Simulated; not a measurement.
# Cu2O (Cuprite) (Pn-3m): single point with r2SCAN-EpsX

Aim: the single point of Cu2O (Cuprite) with r2SCAN-EpsX.

All numbers are computed with an electronic-structure code; they aren't measurements. Logs are shortened: lines on timing, memory, paths and dates and some standing lists are left out, and cuts for length are marked.

**Experimental background.**

From “Importance of surface oxygen vacancies for ultrafast hot carrier relaxation and transport in Cu2O”, 2021, arxiv:2103.03167, for a bulk crystal of Cu2O: band gap 2.17 eV (direct).

The runs below are set against these values where they give the same quantity.

**1. The crystal as given**

It takes space group Pn-3m (No. 224, cubic). Conventional cell: a = 4.260 Å, b = 4.260 Å, c = 4.260 Å, α = 90.00°, β = 90.00°, γ = 90.00°. Cu (site symmetry -3m) is surrounded by 2 O at 1.84 Å. O (site symmetry -43m) is surrounded by 4 Cu at 1.84 Å.

**2. Single point, r2SCAN-EpsX**

Contents of input.yaml:

```yaml
crystal:
  lattice:
    - [4.26, 0.0, 0.0]
    - [0.0, 4.26, 0.0]
    - [0.0, 0.0, 4.26]
  atoms:
    - { symbol: Cu, position: [0.75, 0.25, 0.75] }
    - { symbol: Cu, position: [0.75, 0.75, 0.25] }
    - { symbol: Cu, position: [0.25, 0.75, 0.75] }
    - { symbol: Cu, position: [0.25, 0.25, 0.25] }
    - { symbol: O, position: [0.5, 0.5, 0.5] }
    - { symbol: O, position: [0.0, 0.0, 0.0] }
hamiltonian:
  xc:
    exchange: r2scan
    correlation: r2scan
    exx: { coeff: inverse_dielectric }
  pseudopotentials: { kind: paw }
kpoints:
  mp_grid: { grid: [4, 4, 4] }
scf:
  occupations: { method: fermi_dirac, width: 0.05 }
output:
  forces: true
  stress: true
  eigenvalues: true
```

Potentials or basis: built-in PAW.

Run with:

```sh
$ dft run input.yaml --threads 2 --pin off --max-ram 5632MiB --backend cpu --events-out ev --progress --plain --runs-dir out
```

Log:

```text
Warning: output.stress: scf.convergence.dr2_threshold = 1e-7 eV (the SCF's general default) is looser than the 6e-10 eV advised for a printed stress (1e-10 eV for each atom of the cell: 6). What an SCF threshold leaves in a stress goes as its square root, and in the free energy as the threshold itself, and one threshold admits the most on a small cell: of the crystals measured, under no hybrid functional and no lock of the moments, on runs that ended without the residual-converged pass, on stresses that held no estimate of that error, the worst erred by over 100 MPa in a component at 1e-7 eV an atom and by under 5 at 1e-10. Set scf.convergence.dr2_threshold to 6e-10 eV or tighter. The threshold is an SCF's pass mark: one that does not reach it within its budget of iterations ends unconverged, or closes short of it on a stop that the run arms, and scf.convergence.dr2_threshold's page says what that costs each kind of run
Warning: output.stress: scf.exx.energy_threshold = 1e-6 eV is looser than the 6e-8 eV advised for a stress under a hybrid functional (1e-8 eV for each atom of the cell: 6). Every SCF of the exchange loop can meet its threshold on dr2 while the loop round them stops early: no threshold on dr2 bounds what that leaves in the stress. Set scf.exx.energy_threshold to 6e-8 eV or tighter. The threshold is the loop's pass mark: a loop that does not reach it within its budget of cycles ends unconverged, and scf.exx.energy_threshold's page has the law
Warning: RAYON_NUM_THREADS=2 ignored (pool sized by the plan → 2); use --threads N
the fraction of exact exchange is that of a crystal of Cu4O2
Engine: dft, x86_64-unknown-linux-gnu
Pseudopotentials: kind: paw
Pseudopotential: Cu, paw, valence charge 19, recommended cutoff 500 eV (meta_gga), Cu.paw
Pseudopotential: O, paw, valence charge 6, recommended cutoff 500 eV (meta_gga), O.paw
Functional definition: unnamed
  parameter a_1 = 0.25
  exchange = (1 - a_1)*r2scan_x + a_1*exact_x
  correlation = r2scan_c
  a weight of exact exchange comes from the crystal, and the text's number only plans the run
Solving k-mesh 4×4×4 for the fraction of exact exchange
ε∞ on k-mesh 4×4×4 of a primitive cell, without crystal.supercell, crystal.defects and total_charge: xx 8.2199, yy 8.2199, zz 8.2199; 3/Tr ε∞, of that cell with its empty space = 0.12165583481665952; solved inside the basis of its states, on 8×8×8 points, each entry to 0.0391, at a least direct gap of 0.771 eV
Crystal: 6 atoms, lattice volume = 77.309 Å³
Basis set: ecut = 500 eV, 1935 PW (Γ), exchange–correlation on 128×128×128 points (64 copies of the dense FFT grid, shifted against one another)
Bands: 53, of which v1, the nominal top of the filled ones, is band 44 counted from 1 (43 counted from 0)
Symmetry: 48 space group operations
Space group: Pn-3m (ITA 224), of the structure as read, at distance tolerance 4.3e-5 Å
k-points: 10 of 64
Non-local potential: Cu, projectors of the file, l = 0: 3, l = 1: 2, l = 2: 3, l = 3: 1
Non-local potential: O, projectors of the file, l = 0: 2, l = 1: 2, l = 2: 1
PAW form: soft (Blöchl's): semilocal exchange-correlation on the pseudo side does not see the compensation charge
PAW frozen core: Cu, regenerated for the run's functional, and the local potential with it (the file was generated under x = pbe(κ = 0.804, μ = 0.2195149727645171), c = pbe(β = 0.06672455060314922))
PAW frozen core: O, regenerated for the run's functional, and the local potential with it (the file was generated under x = pbe(κ = 0.804, μ = 0.2195149727645171), c = pbe(β = 0.06672455060314922))
PAW one-centre angular grid: Cu, 590 points (default); XC on 160 Gauss nodes
PAW one-centre angular grid: O, 302 points (default); XC on 160 Gauss nodes
Initial density: superposition of atomic densities (neutral atoms: chi_scale 0, normalization atom), corrected by the library's trained network
Initial wavefunctions: pseudopotential atomic-orbital guess
Functional: x = r2scan, c = r2scan; τ floored in thin density (d = 2e-4 eV/Å³), warm-up for x = 0.8783441651833405 r2scan + 0.12165583481665952 exact, c = r2scan; τ floored in thin density (d = 2e-4 eV/Å³)
SCF iter   1: F=—  HF=-27659.892712 eV  |F-HF|=—  |Δ(HF+E_count)|=         —  Δρ=3.49e-2  dr2=5.61e-1  dr2_τ=1.16e-1  ethr=1.77e-3  ⟨swp⟩=11.9  Hψ=2391  notcnv=0
preconditioner: auto → none  [insulator: Δε(μ)=0.755 eV  Ē_g=10.789 eV  σ=0.050 eV  W_gap=1.00  n_scr=26 (ndim 8)  ℏωp=31.6 eV  f_vac=0.022  D(μ)=0.00/eV (n_scr^D=0)]
SCF iter   2: F=—  HF=-27660.032183 eV  |F-HF|=—  |Δ(HF+E_count)|=   1.39e-1  Δρ=4.17e-2  dr2=7.82e-1  dr2_τ=5.72e-3  ethr=6.38e-4  ⟨swp⟩=4.2  Hψ=1648  notcnv=0
iter 3 solved again at ethr=6.55e-6 eV; its pass at ethr=6.38e-4 eV (dr2=5.76e-3 eV) is discarded
SCF iter   3: F=—  HF=-27659.833189 eV  |F-HF|=—  |Δ(HF+E_count)|=   1.99e-1  Δρ=4.23e-3  dr2=5.26e-3  dr2_τ=6.61e-4  ethr=6.55e-6  ⟨swp⟩=3.6  Hψ=2391  notcnv=0
SCF iter   4: F=—  HF=-27659.831543 eV  |F-HF|=—  |Δ(HF+E_count)|=   1.65e-3  Δρ=1.58e-3  dr2=1.66e-3  dr2_τ=4.18e-4  ethr=5.98e-6  ⟨swp⟩=4.0  Hψ=1576  notcnv=0
SCF iter   5: F=—  HF=-27659.831334 eV  |F-HF|=—  |Δ(HF+E_count)|=   2.09e-4  Δρ=4.25e-4  dr2=1.15e-4  dr2_τ=3.44e-6  ethr=1.88e-6  ⟨swp⟩=3.1  Hψ=1078  notcnv=0
SCF iter   6: F=-27659.831310 eV  HF=-27659.831333 eV  |F-HF|=2.33e-5  |Δ(HF+E_count)|=   9.43e-7  Δρ=2.62e-4  dr2=4.25e-5  dr2_τ=1.84e-6  ethr=1.31e-7  ⟨swp⟩=3.1  Hψ=1242  notcnv=0
SCF 1 stopped early in 6 iterations: F = -27659.831310 eV  dr2 = 4.25e-5
Initial density: handed on by an earlier stage of this run
Initial wavefunctions: those handed on with the density
Functional: x = 0.8783441651833405 r2scan + 0.12165583481665952 exact, c = r2scan; τ floored in thin density (d = 2e-4 eV/Å³)
Frozen-core exchange: fock
SCF iter   1: F=—  HF=-27655.323910 eV  |F-HF|=—  |Δ(HF+E_count)|=         —  Δρ=2.32e-2  dr2=2.96e-1  dr2_τ=7.16e-4  ethr=4.82e-7  ⟨swp⟩=6.2  Hψ=2409  notcnv=0
preconditioner: auto → none  [insulator: Δε(μ)=1.812 eV  Ē_g=12.153 eV  σ=0.050 eV  W_gap=1.00  n_scr=26 (ndim 8)  ℏωp=31.6 eV  f_vac=0.026  D(μ)=0.00/eV (n_scr^D=0)]
SCF iter   2: F=—  HF=-27655.271378 eV  |F-HF|=—  |Δ(HF+E_count)|=   5.25e-2  Δρ=3.29e-3  dr2=7.15e-3  dr2_τ=2.36e-4  ethr=4.82e-7  ⟨swp⟩=5.0  Hψ=2089  notcnv=0
SCF iter   3: F=—  HF=-27655.280032 eV  |F-HF|=—  |Δ(HF+E_count)|=   8.65e-3  Δρ=2.46e-3  dr2=3.53e-3  dr2_τ=5.21e-5  ethr=4.82e-7  ⟨swp⟩=4.0  Hψ=1617  notcnv=0
SCF iter   4: F=—  HF=-27655.279499 eV  |F-HF|=—  |Δ(HF+E_count)|=   5.33e-4  Δρ=3.30e-4  dr2=5.40e-5  dr2_τ=5.71e-6  ethr=4.82e-7  ⟨swp⟩=4.0  Hψ=1549  notcnv=0
SCF iter   5: F=—  HF=-27655.279646 eV  |F-HF|=—  |Δ(HF+E_count)|=   1.47e-4  Δρ=3.80e-4  dr2=6.15e-5  dr2_τ=2.96e-7  ethr=4.68e-8  ⟨swp⟩=3.7  Hψ=1309  notcnv=0
SCF iter   6: F=-27655.279629 eV  HF=-27655.279631 eV  |F-HF|=2.70e-6  |Δ(HF+E_count)|=   1.46e-5  Δρ=8.76e-5  dr2=3.93e-6  dr2_τ=5.27e-8  ethr=4.68e-8  ⟨swp⟩=3.3  Hψ=1170  notcnv=0
SCF 2 stopped early in 6 iterations: F = -27655.279629 eV  dr2 = 3.93e-6
hybrid outer 1: dexx = +9.873e-3 eV, tail = 2.37e-5 eV
Frozen-core exchange: fock
SCF iter   1: F=—  HF=-27655.279779 eV  |F-HF|=—  |Δ(HF+E_count)|=         —  Δρ=2.48e-5  dr2=5.33e-7  dr2_τ=5.37e-8  ethr=1.35e-7  ⟨swp⟩=4.1  Hψ=1152  notcnv=0
preconditioner: auto → none  [insulator: Δε(μ)=1.823 eV  Ē_g=12.011 eV  σ=0.050 eV  W_gap=1.00  n_scr=26 (ndim 8)  ℏωp=31.6 eV  f_vac=0.029  D(μ)=0.00/eV (n_scr^D=0)]
SCF iter   2: F=—  HF=-27655.279780 eV  |F-HF|=—  |Δ(HF+E_count)|=   7.33e-7  Δρ=2.84e-5  dr2=4.76e-7  dr2_τ=7.54e-9  ethr=5.45e-10  ⟨swp⟩=4.0  Hψ=1718  notcnv=0
SCF iter   3: F=-27655.279780 eV  HF=-27655.279780 eV  |F-HF|=1.11e-9  |Δ(HF+E_count)|=   9.60e-8  Δρ=4.16e-6  dr2=4.48e-9  dr2_τ=8.31e-10  ethr=5.16e-10  ⟨swp⟩=3.0  Hψ=1050  notcnv=0
SCF 3 converged in 3 iterations: F = -27655.279780 eV  dr2 = 4.48e-9
  Residual-converged pass: ⟨swp⟩=4.0  Hψ=1481  notcnv=0  max |occ|·‖R‖ = 2.4e-6 eV (tolerance 2.4e-6 eV)  dr2=8.07e-9  dr2_τ=8.16e-10  dr2_onsite=2.76e-9  max |Δocc| = 2.3e-16
hybrid outer 2: dexx = +3.008e-7 eV, tail = 1.91e-8 eV, Δε = 1.95e-3 eV (about 7.50e-5 eV left of the loop's levels)
hybrid SCF converged: 2 outer / 9 inner (+6 warm-up), last move |dexx| = 3.01e-7 eV, tail = 1.91e-8 eV
Stability not checked: this state was not tested for a lower state beside it, because the functional holds exact exchange (a hybrid, or Hartree-Fock), whose exchange loop this test does not read (fock_operator; see scf.lower_state_search)
Free energy (F): -27655.279780 eV
Frozen-core exchange: fock
Harris-Foulkes:  -27655.279780 eV  (|F-HF|=1.11e-9)
Internal energy: -27655.279780 eV  (E = F + TS)
E sigma→0 (E₀):  -27655.279780 eV
Fermi energy:    11.085707 eV
--- Per-component energies (eV) ---
  E_band       = -2064.635533
  E_kinetic    = 1549.020402
  E_local      = -19834.902385  (includes V_loc(G=0)·N_el)
  E_nonlocal   = 1716.846406
  E_hartree    = 8699.002685
  E_xc         = -421.618003
  E_vxc        = -615.787672  (∫ρ·V_xc dr)
  E_exx        = -248.954325  (= α·E_x^exact, valence–valence)
  E_paw        = -6862.860699  (= ΣΔE_a)
  E_vpaw       = -1820.262577  (= ΣTr[D̂ρ^β])
  E_aug_tail   = 0.002660  (compensation charges beyond the density's cutoff)
  E_vtau       = 40.346063  (kinetic-family band-sum trace: ∫τ·v_τ [+ j·A + Jᵃ·Aᵃ] dr)
  E_ewald      = -12250.259150
  E_core_change = -1.557310  (= ΣΔE_core)
  E_smearing   = -0.000000  (= −TS)
  E_closure    = -0.000062  (closes the sum)
  Σ components = -27655.279780   (vs F -27655.279780, Δ=3.64e-12)
--- Forces (eV/Å), atoms counted from 1 ---
  atom   1  Cu     0.00000000    -0.00000000     0.00000000
  atom   2  Cu     0.00000000    -0.00000000    -0.00000000
  atom   3  Cu     0.00000000    -0.00000000     0.00000000
  atom   4  Cu     0.00000000    -0.00000000     0.00000000
  atom   5  O      0.00000000    -0.00000000    -0.00000000
  atom   6  O      0.00000000     0.00000000     0.00000000
  max |Σ_I F_I| component: 1.16e-18 eV/Å
--- Stress (GPa, compression-positive) ---
       -0.981497       0.000000       0.000000
        0.000000      -0.981497       0.000000
        0.000000       0.000000      -0.981497
  P = ⅓ Tr σ = -0.9815 GPa (-9.815 kbar)
--- Band table (eV; the first three rows and the last of 10) ---
  k-point 0: bands = ["-107.6866", "-107.6849", "-107.6849", "-107.6849", "-63.1156", "-63.1010", "-63.1010", "-63.1010", "-62.9366", "-62.9366", "-62.9288", "-62.9288", "-62.9288", "-62.9247", "-62.9247", "-62.9247", "-11.7771", "-11.0327", "2.4735", "2.4735", "2.4735", "5.0693", "5.0693", "5.0693", "5.1807", "6.6367", "6.6367", "6.8960", "6.8960", "6.8960", "7.6377", "7.6377", "7.8350", "7.8350", "7.8350", "7.8750", "7.8750", "7.8750", "8.1538", "8.1538", "8.1538", "10.1410", "10.1410", "10.1410", "11.9640", "12.5515", "12.5515", "19.9209", "19.9209", "19.9209", "21.0466", "21.0466", "21.0466"]
  k-point 1: bands = ["-107.6863", "-107.6851", "-107.6849", "-107.6849", "-63.1134", "-63.1031", "-63.1010", "-63.1010", "-62.9355", "-62.9350", "-62.9300", "-62.9284", "-62.9284", "-62.9265", "-62.9251", "-62.9251", "-11.6669", "-11.1399", "2.6608", "2.7155", "2.7155", "4.1676", "4.4946", "4.4946", "5.7916", "6.7606", "6.9154", "6.9758", "7.2261", "7.2261", "7.6262", "7.6759", "7.6828", "7.7241", "7.8222", "7.8222", "7.9407", "8.0785", "8.0785", "8.1804", "8.1804", "8.7162", "10.0000", "10.0000", "12.5193", "13.4735", "13.9588", "18.5958", "19.1908", "19.6153", "19.6153", "19.9971", "19.9971"]
  k-point 2: bands = ["-107.6857", "-107.6857", "-107.6849", "-107.6849", "-63.1083", "-63.1083", "-63.1009", "-63.1009", "-62.9328", "-62.9328", "-62.9307", "-62.9307", "-62.9278", "-62.9278", "-62.9258", "-62.9258", "-11.4018", "-11.4018", "3.1599", "3.1599", "3.2371", "3.2371", "3.8191", "3.8191", "6.5988", "6.5988", "7.1356", "7.1356", "7.3680", "7.3680", "7.5362", "7.5362", "7.6782", "7.6782", "7.7073", "7.7073", "7.7950", "7.7950", "8.0228", "8.0228", "8.5856", "8.5856", "9.7911", "9.7911", "13.7548", "13.7548", "15.6716", "15.6716", "19.3100", "19.3100", "19.3489", "19.3489", "21.0971"]
  k-point 9: bands = ["-107.6853", "-107.6853", "-107.6853", "-107.6853", "-63.1156", "-63.1009", "-63.1009", "-63.1009", "-62.9360", "-62.9360", "-62.9360", "-62.9253", "-62.9253", "-62.9251", "-62.9251", "-62.9251", "-11.6064", "-11.1090", "2.6062", "2.6062", "2.6062", "4.1781", "4.1781", "4.1781", "6.6015", "6.6015", "6.6015", "7.1126", "7.1126", "7.3767", "7.3767", "7.3767", "7.8052", "7.8052", "7.8052", "7.8932", "7.8932", "7.8932", "8.0998", "8.0998", "9.2416", "9.4393", "9.4393", "9.4393", "13.8512", "13.8512", "13.8512", "16.6458", "16.6458", "16.6458", "18.7752", "19.7475", "25.9275"]
```

Run time: 65 s. Hardware: 2 threads of AMD EPYC 9R14 (Zen 4), shared host; peak memory 1.6 GiB.

What came out:

| Quantity | Value |
| --- | --- |
| Free energy | -27655.2798 eV |
| Pressure | -1.0 GPa |
| Band gap on the k mesh | 1.82 eV, direct |
| Share of exact exchange | 0.122 |

Caveat: the PAW data sets come from PBE, with cores solved anew for the run's functional, which leaves a small shift of forces and pressure; the thresholds are loose for stress.

**3. Comparison with measurements**

Step 2. Measured gap of Cu2O: 2.17 eV (direct; quoted in “Importance of surface oxygen vacancies for ultrafast hot carrier relaxation and transport in Cu2O”, 2021, arxiv:2103.03167). This calculation gives 1.82 eV (-0.35 eV). The value is that of r2SCAN-EpsX, without temperature or zero-point motion.
